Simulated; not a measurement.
The calculation used DFT PBE, scalar-relativistic, plane waves, PAW. Settings: cutoff 420 eV, Γ-centred meshes no coarser than 0.19 Å⁻¹ for metals and 0.3 Å⁻¹ for insulators (2π included), Gaussian smearing.

All energies are static (0 K, no zero-point motion). The comparison covers the computed candidates alone. For metals, differences of a few meV/atom aren't resolved. No run with spin kept a moment.

4 distinct structures were compared, and only named types are asked about.

Task: Which is lower for ZnNi, the zinc blende or the caesium chloride structure, and by how much?

Result: The caesium chloride structure, by 1069 meV/atom. It takes 12.1 Å³/atom against 19.3.

Task: Which is lower for ZnNi, the caesium chloride or the CuAu (L1_0) structure, and by how much?

Result: The CuAu (L1_0) structure, by 15 meV/atom. It takes 12.1 Å³/atom against 12.1.

Task: Which is lower for ZnNi, the CuAu (L1_0) or the zinc blende structure, and by how much?

Result: The CuAu (L1_0) structure, by 1084 meV/atom. It takes 12.1 Å³/atom against 19.3.

Timing: 8 of the runs behind this (PBE cell relaxation) took 13 s to 1.8 min of wall time each (median 51 s), on 1 to 2 threads of various AMD EPYC, Arm Neoverse and Intel Xeon processors. The hosts were shared with other jobs. The program was a development build.
